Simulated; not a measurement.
## A vibration from a frozen displacement in RbAu

Theory: DFT LDA, scalar-relativistic, plane waves, PAW. The runs took a 420 eV cutoff, a Γ-centred 8×8×8 mesh and Gaussian smearing (0.03 eV). Spin–orbit coupling is left out, which matters for the heavy elements here. No spin polarisation. Energies are free energies at this smearing, counted from the undisturbed cell; pressure is positive in compression.

Reference structure (as given, not relaxed at this level; it stands at -2.3 GPa):

```xyz
2
Lattice="4.0980 0.0000 0.0000 0.0000 4.0980 0.0000 0.0000 0.0000 4.0980" Properties=species:S:1:pos:R:3 pbc="T T T"
Rb    2.0490    2.0490    2.0490
Au    0.0000    0.0000    0.0000
```

Every Rb atom is moved by x along the Cartesian unit vector (-0.577, -0.577, -0.577); the cell and all other atoms stay fixed. The cell's volume is 68.82 Å³; the moved atoms weigh 85.468 u together and the others 196.967 u. Some rows repeat others by symmetry and weren't run.

| x (Å) | ΔE (meV/cell) | total force on the moved atoms along the move (eV/Å) | pressure (GPa) |
| --- | --- | --- | --- |
| -0.3000 | 37.10 | 0.2678 | -1.8616 |
| -0.2625 | 27.86 | 0.2259 | -1.9608 |
| -0.2250 | 20.12 | 0.1874 | -2.0458 |
| -0.1875 | 13.77 | 0.1517 | -2.1169 |
| -0.1500 | 8.71 | 0.1186 | -2.1745 |
| -0.1125 | 4.85 | 0.0873 | -2.2190 |
| -0.0750 | 2.14 | 0.0575 | -2.2505 |
| -0.0375 | 0.53 | 0.0284 | -2.2694 |
| 0.0000 | 0.00 | 0.0000 | -2.2757 |
| 0.0375 | 0.53 | -0.0284 | -2.2694 |
| 0.0750 | 2.14 | -0.0575 | -2.2505 |
| 0.1125 | 4.85 | -0.0873 | -2.2190 |
| 0.1500 | 8.71 | -0.1186 | -2.1745 |
| 0.1875 | 13.77 | -0.1517 | -2.1169 |
| 0.2250 | 20.12 | -0.1874 | -2.0458 |
| 0.2625 | 27.86 | -0.2259 | -1.9608 |
| 0.3000 | 37.10 | -0.2678 | -1.8616 |

Problem. What frequency belongs to this motion?

Solution. The force constant is k = −dF/dx = 0.757 eV/Å², from the parabola through x = -0.0375, 0 and 0.0375. In every cell the moved atoms swing against the rest, so the mass is μ = m₁m₂/(m₁ + m₂) = 59.604 u, and ν̃ = 521.5 cm⁻¹ × √(|k|/μ) = 59 cm⁻¹, at this cell's pressure of -2.3 GPa. To first order in x, and within 1 %, the force on every atom lies along the move and, within each of the two groups, in proportion to the atom's mass, so this is itself a mode at the zone centre of this cell, taken without macroscopic field (the transverse frequency in a polar insulator).

Problem. How far does the harmonic law reach?

Solution. At x = -0.300 Å, kx²/2 = 34.09 meV against the computed 37.10 meV (+8.8 %): the well stiffens in this direction at large amplitude.

Problem. The pressure changes with x². What does that say about the frequency under compression?

Solution. With E = k(V)x²/2, k ∝ V^(−2γ) and x scaling with the cell as V^(1/3), P − P0 = −∂E/∂V = (2γ − 2/3) ΔE/V. At x = 0.0750 Å, V(P − P0) = 68.82 × 0.02515 / 160.2 eV = 10.80 meV and ΔE = 2.14 meV, so γ = 1/3 + V(P − P0)/(2ΔE) = 2.86. This is the Grüneisen parameter of the motion under uniform scaling of the cell: shrinking the cell evenly by 1 % in volume raises the frequency by about 2.86 %.

Run times: 9 of the runs behind this (LDA single point; inputs of 2 atoms) took 2.4 to 3.4 s of wall time each (median 2.5 s), on one thread of Arm Neoverse V1 (where recorded). Launch command of the longest: `dft run input.yaml --threads 1 --pin off --max-ram 1228MiB --backend cpu --events-out ev --progress --plain --runs-dir out`. Some hosts were shared, so the times are rough. The program was a development build.
